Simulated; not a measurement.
A relaxation computed with an electronic-structure code, from input to last step.

```yaml
crystal:
  lattice:
    - [3.0695141332, 1.7721848111, 2.5741867936]
    - [-3.0695141332, 1.7721848111, 2.5741867936]
    - [0.0, -3.5443696222, 2.5741867936]
  atoms:
    - { symbol: K, position: [0.5075940007, 0.5075940007, 0.5075940007] }
    - { symbol: I, position: [0.0072872554, 0.0072872554, 0.0072872554] }
    - { symbol: O, position: [0.5983943019, 0.044977221, 0.044977221] }
    - { symbol: O, position: [0.044977221, 0.044977221, 0.5983943019] }
    - { symbol: O, position: [0.044977221, 0.5983943019, 0.044977221] }
basis:
  ecutwfc: 500
kpoints:
  mp_grid: { grid: [6, 6, 6] }
hamiltonian:
  xc: r2scan
scf:
  occupations: { method: gaussian, width: 0.02 }
output:
  forces: true
  stress: true
  eigenvalues: true
relax:
  adjacent_minimum: "off"
  f_tol: 0.01
  max_steps: 30
  cell: { stress_tol: 0.1, fix: [volume] }
```

```bash
dft run input.yaml --threads 1 --pin off --max-ram 2560MiB --backend cpu --events-out ev --progress --plain --runs-dir out
```

Method: DFT r2SCAN, scalar-relativistic, plane waves, PAW.

The volume is held at 0.94 times that of the relaxed cell.

Of 6 frames 5 are shown, positions in Å and forces in eV/Å; the SCF threshold varies from step to step. Steps run on the plane waves of an earlier cell, with a Pulay correction in the pressure. The basis is chosen afresh for the last frame, the zero of the energies, and at times for earlier ones too; energy and pressure step there, also at an unchanged geometry.

```xyz
5
Lattice="3.0695 1.7722 2.5742 -3.0695 1.7722 2.5742 0.0000 -3.5444 2.5742" Properties=species:S:1:pos:R:3:forces:R:3 pbc="T T T" step=1 free_energy_over_end_meV_per_atom=3.81 pressure_GPa=4.26
K     0.0000    0.0000    3.9199    0.0000    0.0000    0.0184
I     0.0000    0.0000    0.0563    0.0000    0.0000    0.9498
O     1.6987    0.9808    1.7719   -0.4497   -0.2597   -0.3227
O     0.0000   -1.9615    1.7719    0.0000    0.5193   -0.3227
O    -1.6987    0.9808    1.7719    0.4497   -0.2597   -0.3227
5
Lattice="3.0724 1.7738 2.5694 -3.0724 1.7738 2.5694 0.0000 -3.5477 2.5694" Properties=species:S:1:pos:R:3:forces:R:3 pbc="T T T" step=2 free_energy_over_end_meV_per_atom=0.46 pressure_GPa=2.68
K     0.0000    0.0000    3.9260    0.0000    0.0000    0.0198
I     0.0000    0.0000    0.0662    0.0000    0.0000    0.2313
O     1.6959    0.9791    1.7608   -0.1461   -0.0844   -0.0837
O     0.0000   -1.9583    1.7608    0.0000    0.1687   -0.0837
O    -1.6959    0.9791    1.7608    0.1461   -0.0844   -0.0837
5
Lattice="3.0777 1.7769 2.5604 -3.0777 1.7769 2.5604 0.0000 -3.5539 2.5604" Properties=species:S:1:pos:R:3:forces:R:3 pbc="T T T" step=3 free_energy_over_end_meV_per_atom=0.12 pressure_GPa=1.97
K     0.0000    0.0000    3.9400    0.0000    0.0000   -0.0155
I     0.0000    0.0000    0.0589    0.0000    0.0000    0.0903
O     1.6931    0.9775    1.7478    0.0303    0.0175   -0.0248
O     0.0000   -1.9550    1.7478    0.0000   -0.0350   -0.0248
O    -1.6931    0.9775    1.7478   -0.0303    0.0175   -0.0248
5
Lattice="3.0790 1.7776 2.5584 -3.0790 1.7776 2.5584 0.0000 -3.5553 2.5584" Properties=species:S:1:pos:R:3:forces:R:3 pbc="T T T" step=4 free_energy_over_end_meV_per_atom=0.01 pressure_GPa=1.89
K     0.0000    0.0000    3.9286    0.0000    0.0000    0.0041
I     0.0000    0.0000    0.0672    0.0000    0.0000   -0.0441
O     1.6977    0.9802    1.7464    0.0129    0.0074    0.0134
O     0.0000   -1.9604    1.7464    0.0000   -0.0149    0.0134
O    -1.6977    0.9802    1.7464   -0.0129    0.0074    0.0134
5
Lattice="3.0798 1.7781 2.5570 -3.0798 1.7781 2.5570 0.0000 -3.5562 2.5570" Properties=species:S:1:pos:R:3:forces:R:3 pbc="T T T" step=6 free_energy_over_end_meV_per_atom=0.00 pressure_GPa=1.95
K     0.0000    0.0000    3.9276    0.0000    0.0000    0.0027
I     0.0000    0.0000    0.0663    0.0000    0.0000   -0.0080
O     1.6985    0.9806    1.7454    0.0041    0.0024    0.0018
O     0.0000   -1.9612    1.7454    0.0000   -0.0048    0.0018
O    -1.6985    0.9806    1.7454   -0.0041    0.0024    0.0018
```

It took 80 s on 1 thread of Arm Neoverse V2 (shared host), peak memory 0.48 GiB.